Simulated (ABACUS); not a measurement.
# Ge (Fd-3m) in ABACUS: further runs

One crystal, Ge, is run at these levels: BLYP; tasks: equation of state.

All numbers are computed with ABACUS 3.10.1; they aren't measurements. Logs are shortened: lines on timing, memory, paths and dates and some standing lists are left out, and cuts for length are marked.

## 1. The structure

The structure is cubic, space group Fd-3m (No. 227). The conventional cell has a = 5.658 Å, b = 5.658 Å, c = 5.658 Å, α = 90.00°, β = 90.00°, γ = 90.00°. Around Ge (site symmetry -43m) lie 4 Ge at 2.45 Å.

## 2. Equation of state, BLYP, 21.28 Å³/atom (volume scaled by 0.94)

run_abacus.py reads:

```python
"""ABACUS run from a structure file: ASE reads it, the script writes STRU, KPT and INPUT."""
import re
import subprocess
from ase.io import read
from ase.units import Bohr

atoms = read("Ge.cif")
atoms = atoms[(-atoms.numbers).argsort(kind="stable")]  # ABACUS lists atoms element by element
pseudo = {'Ge': 'Ge_ONCV_PBE-1.2.upf'}
orbital = {'Ge': 'Ge_confined-atom_7au_2s2p2d.orb'}
magmoms = None
kmesh = [7, 7, 7]
params = {
    'suffix': 'Ge',
    'calculation': 'scf',
    'basis_type': 'lcao',
    'pseudo_dir': './',
    'orbital_dir': './',
    'symmetry': 1,
    'dft_functional': 'GGA_X_B88+GGA_C_LYP',
    'ecutwfc': 100,
    'pseudo_rcut': 10,
    'nspin': 1,
    'nbands': 18,
    'ks_solver': 'genelpa',
    'smearing_method': 'fd',
    'smearing_sigma': 0.00367493,
    'scf_thr': 1e-07,
    'scf_nmax': 100,
    'mixing_type': 'broyden',
    'mixing_beta': 0.7,
    'cal_force': 1,
    'cal_stress': 1,
    'out_mul': 1,
}

symbols = atoms.get_chemical_symbols()
elements = list(dict.fromkeys(symbols))
lines = ["ATOMIC_SPECIES"] + [f"{e} {atoms.get_masses()[symbols.index(e)]:.4f} {pseudo[e]}" for e in elements]
if orbital:
    lines += ["", "NUMERICAL_ORBITAL"] + [orbital[e] for e in elements]
lines += ["", "LATTICE_CONSTANT", f"{1 / Bohr:.10f}", "", "LATTICE_VECTORS"]
lines += [" ".join(f"{x:.10f}" for x in v) for v in atoms.cell]
lines += ["", "ATOMIC_POSITIONS", "Direct"]
for e in elements:
    lines += ["", e, "0.0", str(symbols.count(e))]
    for i, p in enumerate(atoms.get_scaled_positions(wrap=False)):
        if symbols[i] == e:
            mag = "" if magmoms is None else " mag " + " ".join(str(x) for x in (magmoms[i] if isinstance(magmoms[i], list) else [magmoms[i]]))
            lines.append(" ".join(f"{x:.10f}" for x in p) + " 1 1 1" + mag)
open("STRU", "w").write("\n".join(lines) + "\n")
open("KPT", "w").write("K_POINTS\n0\nGamma\n%d %d %d 0 0 0\n" % tuple(kmesh))
open("INPUT", "w").write("INPUT_PARAMETERS\n" + "".join(f"{k:<20s}{v}\n" for k, v in params.items()))

done = subprocess.run(['mpirun', '-np', '4', 'abacus'])
if done.returncode:
    raise SystemExit(done.returncode)
log = open("OUT.Ge/running_scf.log").read()
print("final energy (eV):", re.findall(r"FINAL_ETOT_IS (\S+)", log))
```

Ge.cif reads:

```cif
data_Ge
_cell_length_a 3.91901338
_cell_length_b 3.91901338
_cell_length_c 3.91901338
_cell_angle_alpha 60.00000000
_cell_angle_beta 60.00000000
_cell_angle_gamma 60.00000000
_space_group_name_H-M_alt 'P1'
_space_group_name_Hall 'P 1'
_space_group_IT_number 1
loop_
_space_group_symop_operation_xyz
'x,y,z'
loop_
_atom_site_label
_atom_site_type_symbol
_atom_site_symmetry_multiplicity
_atom_site_Wyckoff_symbol
_atom_site_fract_x
_atom_site_fract_y
_atom_site_fract_z
_atom_site_occupancy
Ge1 Ge 1 a 0.7500000000 0.7500000000 0.7500000000 1
Ge2 Ge 1 a 0.5000000000 0.5000000000 0.5000000000 1
```

Potentials or basis: SG15 ONCV 1.2 PBE, DZP LCAO (the cutoffs set its grid).

Run with:

```console
$ OMP_NUM_THREADS=1 python run_abacus.py > log
```

running log:

```text
ABACUS v3.10.1

               Atomic-orbital Based Ab-initio Computation at UStc

 ------------------------------------------------------------------------------------

 READING GENERAL INFORMATION
                           global_out_dir = OUT.Ge/
                           global_in_card = INPUT
                               pseudo_dir = ./
                              orbital_dir = ./
                                    DSIZE = 4
                                    GSIZE = 1

 READING UNITCELL INFORMATION
                                    ntype = 1
                  lattice constant (Bohr) = 1.88973
              lattice constant (Angstrom) = 1

 READING ATOM TYPE 1
                               atom label = Ge
                      L=0, number of zeta = 2
                      L=1, number of zeta = 2
                      L=2, number of zeta = 2
             number of atom for this type = 2

                        TOTAL ATOM NUMBER = 2
DIRECT COORDINATES
    atom                   x                   y                   z     mag                  vx                  vy                  vz
taud_Ge1            0.7500000000        0.7500000000        0.7500000000  0.0000        0.0000000000        0.0000000000        0.0000000000
taud_Ge2            0.5000000000        0.5000000000        0.5000000000  0.0000        0.0000000000        0.0000000000        0.0000000000

                          Volume (Bohr^3) = 287.218
                             Volume (A^3) = 42.5613

 Lattice vectors: (Cartesian coordinate: in unit of a_0)
             +3.91901                  +0                  +0
             +1.95951            +3.39397                  +0
             +1.95951            +1.13132            +3.19986
 Reciprocal vectors: (Cartesian coordinate: in unit of 2 pi/a_0)
            +0.255166            -0.14732           -0.104171
                   -0           +0.294641           -0.104171
                   +0                  -0           +0.312514
 The esolver type has been set to : ksdft_lcao

                PAO radial cut off (Bohr) = 10

 Read in pseudopotential file is Ge_ONCV_PBE-1.2.upf
                     pseudopotential type = NC
          exchange-correlation functional = PBE
                 nonlocal core correction = 0
                        valence electrons = 14
                                     lmax = 2
                           number of zeta = 0
                     number of projectors = 6
                           L of projector = 0
                           L of projector = 0
[... 164 lines left out ...]

 SETUP SEARCHING RADIUS FOR PROGRAM TO SEARCH ADJACENT ATOMS
                  longest orb rcut (Bohr) = 7
   longest nonlocal projector rcut (Bohr) = 2.72
                     search radius (Bohr) = 19.4
              searching radius is (Bohr)) = 19.4
         searching radius unit is (Bohr)) = 1.89
                         PeriodicBoundary = 1
                        Radius(unit:lat0) = 10.3
                                   glayer = [ 5, 5, 5 ]
                             glayer_minus = [ 4, 4, 4 ]

Find the coordinate range of the input atom(unit:lat0).
                                  min_tau = [ -27.4, -15.8, -11.2 ]
                                  max_tau = [ 37.2, 21.5, 15.2 ]
                                BoxNumber = [ 9, 9, 9 ]

 SETUP EXTENDED REAL SPACE GRID FOR GRID INTEGRATION
                          real space grid = [ 48, 48, 48 ]
                 big cell numbers in grid = [ 12, 12, 12 ]
             meshcell numbers in big cell = [ 4, 4, 4 ]
                        extended fft grid = [ 14, 14, 14 ]
                dimension of extened grid = [ 41, 41, 41 ]
                            UnitCellTotal = 125
              Atom number in sub-FFT-grid = 2
    Local orbitals number in sub-FFT-grid = 36
                                ParaV.nnr = 23814
                                 init_chg = atomic

 LCAO ALGORITHM --------------- ION=   1  ELEC=   1--------------------------------

 Density error is 0.0386042426266
----------------------------------------------------------
     Energy           Rydberg                 eV
----------------------------------------------------------
 E_KohnSham     -282.8739295623      -3848.6972576983
 E_Harris       -282.5105454798      -3843.7531636132
 E_Fermi        0.9117177187         12.4045559425
----------------------------------------------------------
[... 69 lines left out ...]
 Density error is 4.03039095252e-09
----------------------------------------------------------
     Energy           Rydberg                 eV
----------------------------------------------------------
 E_KohnSham     -282.8741260425      -3848.6999309489
 E_KS(sigma->0) -282.8741207178      -3848.6998585025
 E_Harris       -282.8741260707      -3848.6999313323
 E_band         -14.3775193501       -195.6161862670
 E_one_elec     -123.6722346899      -1682.6470761763
 E_Hartree      77.2144563366        1050.5565741505
 E_xc           -34.7998007504       -473.4755794705
 E_Ewald        -201.6165362894      -2743.1337045599
 E_entropy(-TS) -0.0000106494        -0.0001448926
 E_descf        0.0000000000         0.0000000000
 E_exx          0.0000000000         0.0000000000
 E_Fermi        0.9319719253         12.6801285605
----------------------------------------------------------

 charge density convergence is achieved
 final etot is -3848.6999309 eV
 EFERMI = 12.68012856 eV

 STATE ENERGY(eV) AND OCCUPATIONS    NSPIN == 1
 1/20 kpoint (Cartesian) = 0.0000 0.0000 0.0000 (1226 pws)
       1       -12.5909     0.00583090
       2       -12.5909     0.00583090
       3       -12.5909     0.00583090
       4       -12.5266     0.00583090
       5       -12.5266     0.00583090
       6       -12.2994     0.00583090
[... 98 lines left out ...]
       5       -12.4705       0.139942
       6       -12.3667       0.139942
[... 10 lines left out ...]
      17        17.6121    2.02912e-44
      18        18.0102    7.06784e-48

[... levels at 14 further k points ...]

 correction force for each atom along direction 1 is -1.34857e-14
 correction force for each atom along direction 2 is 1.30347e-14
 correction force for each atom along direction 3 is 1.54425e-14
------------------------------------------------------------------------------------------
 TOTAL-FORCE (eV/Angstrom)
------------------------------------------------------------------------------------------
                       Ge1         0.0000000000         0.0000000000         0.0000000000
                       Ge2         0.0000000000         0.0000000000         0.0000000000
------------------------------------------------------------------------------------------

----------------------------------------------------------------
 TOTAL-STRESS (KBAR)
----------------------------------------------------------------
       134.4746034864         0.0000000000        -0.0000000000
         0.0000000000       134.4746034825        -0.0000000014
        -0.0000000000        -0.0000000014       134.4746034847
----------------------------------------------------------------
 TOTAL-PRESSURE: 134.474603 KBAR

 --------------------------------------------
 !FINAL_ETOT_IS -3848.6999309488601284 eV
 --------------------------------------------
```

INPUT:

```text
INPUT_PARAMETERS
suffix              Ge
calculation         scf
basis_type          lcao
pseudo_dir          ./
orbital_dir         ./
symmetry            1
dft_functional      GGA_X_B88+GGA_C_LYP
ecutwfc             100
pseudo_rcut         10
nspin               1
nbands              18
ks_solver           genelpa
smearing_method     fd
smearing_sigma      0.00367493
scf_thr             1e-07
scf_nmax            100
mixing_type         broyden
mixing_beta         0.7
cal_force           1
cal_stress          1
out_mul             1
```

STRU:

```text
ATOMIC_SPECIES
Ge 72.6300 Ge_ONCV_PBE-1.2.upf

NUMERICAL_ORBITAL
Ge_confined-atom_7au_2s2p2d.orb

LATTICE_CONSTANT
1.8897261258

LATTICE_VECTORS
3.9190133800 0.0000000000 0.0000000000
1.9595066900 3.3939651449 0.0000000000
1.9595066900 1.1313217150 3.1998610254

ATOMIC_POSITIONS
Direct

Ge
0.0
2
0.7500000000 0.7500000000 0.7500000000 1 1 1
0.5000000000 0.5000000000 0.5000000000 1 1 1
```

It took 2.9 s on 4 MPI ranks of Intel Xeon Platinum 8488C (Sapphire Rapids), shared host; peak memory 0.4 GiB.

What came out:

| Quantity | Value |
| --- | --- |
| Free energy | -3848.6999 eV |
| Pressure | 13.4 GPa |
| Band gap on the k mesh | 0.47 eV, indirect (least direct gap 0.59 eV) |

Caveat: the atomic orbitals were generated for these runs and aren't a published set; the potentials were made for another functional, which shifts forces and pressure; an odd mesh through Γ misses points on the zone boundary, where band edges often lie; the basis of atomic orbitals isn't converged, which shifts pressures, moduli and gaps.

## 3. Equation of state, BLYP, 22.19 Å³/atom (volume scaled by 0.98)

run_abacus.py is that of step 2.

Ge.cif, as its differences from that of step 2:

```diff
@@ -1,5 +1,5 @@
 data_Ge
-_cell_length_a 3.91901338
-_cell_length_b 3.91901338
-_cell_length_c 3.91901338
+_cell_length_a 3.97383186
+_cell_length_b 3.97383186
+_cell_length_c 3.97383186
 _cell_angle_alpha 60.00000000
```

Potentials or basis: SG15 ONCV 1.2 PBE, DZP LCAO (the cutoffs set its grid).

Run with:

```console
$ OMP_NUM_THREADS=1 python run_abacus.py > log
```

Wall time 3 s (4 MPI ranks of Intel Xeon Platinum 8488C (Sapphire Rapids), shared host); peak memory 0.4 GiB.

Results (log left out):

```
Free energy            : -3848.8266 eV
Pressure               : 9.2 GPa
Band gap on the k mesh : 0.18 eV, direct
```

Caveat: the atomic orbitals were generated for these runs and aren't a published set; the potentials were made for another functional, which shifts forces and pressure; an odd mesh through Γ misses points on the zone boundary, where band edges often lie; the basis of atomic orbitals isn't converged, which shifts pressures, moduli and gaps.

## 4. Equation of state, BLYP, 23.09 Å³/atom (volume scaled by 1.02)

run_abacus.py is that of step 3.

Ge.cif, as its differences from that of step 3:

```diff
@@ -1,5 +1,5 @@
 data_Ge
-_cell_length_a 3.97383186
-_cell_length_b 3.97383186
-_cell_length_c 3.97383186
+_cell_length_a 4.02717825
+_cell_length_b 4.02717825
+_cell_length_c 4.02717825
 _cell_angle_alpha 60.00000000
```

Run with:

```console
$ OMP_NUM_THREADS=1 python run_abacus.py > log
```

It took 3.4 s on 4 MPI ranks of Intel Xeon Platinum 8488C (Sapphire Rapids), shared host; peak memory 0.4 GiB.

It converged, with:

| Item | Value |
| --- | --- |
| Free energy | -3848.9114 eV |
| Pressure | 5.8 GPa |
| Band gap on the k mesh | none (metal or under the smearing width) |

Caveat: the atomic orbitals were generated for these runs and aren't a published set; the potentials were made for another functional, which shifts forces and pressure; the basis of atomic orbitals isn't converged, which shifts pressures, moduli and gaps.

## 5. Equation of state, BLYP, 24.00 Å³/atom (volume scaled by 1.06)

run_abacus.py is that of step 4.

Ge.cif, as its differences from that of step 4:

```diff
@@ -1,5 +1,5 @@
 data_Ge
-_cell_length_a 4.02717825
-_cell_length_b 4.02717825
-_cell_length_c 4.02717825
+_cell_length_a 4.07914757
+_cell_length_b 4.07914757
+_cell_length_c 4.07914757
 _cell_angle_alpha 60.00000000
```

Run with:

```console
$ OMP_NUM_THREADS=1 python run_abacus.py > log
```

Run time: 3.2 s. Hardware: 4 MPI ranks of Intel Xeon Platinum 8488C (Sapphire Rapids), shared host; peak memory 0.4 GiB.

It converged, with:

```yaml
Free_energy: -3848.9608 eV
Pressure: 3.0 GPa
Band_gap_on_the_k_mesh: none (metal or under the smearing width)
```

Caveat: the atomic orbitals were generated for these runs and aren't a published set; the potentials were made for another functional, which shifts forces and pressure; the basis of atomic orbitals isn't converged, which shifts pressures, moduli and gaps.

## 6. Equation of state, BLYP

Potentials or basis: SG15 ONCV 1.2 PBE, DZP LCAO (the cutoffs set its grid).

This step only gathers the single runs of the series.

What came out:

| Item | Value |
| --- | --- |
| Equilibrium volume | 25.12 Å³/atom (rough: see the caveat) |
| Bulk modulus | 60 GPa (rough) |

Energy against volume, from the lowest point:
| volume (Å³/atom) | energy (meV/atom) |
| --- | --- |
| 21.281 | 130.42 |
| 22.186 | 67.07 |
| 23.092 | 24.67 |
| 23.997 | 0.00 |

Caveat: the atomic orbitals were generated for these runs and aren't a published set; the minimum lies near or beyond the end of the volumes run; the potentials were made for another functional, which shifts forces and pressure; the basis of atomic orbitals isn't converged, which shifts pressures, moduli and gaps.
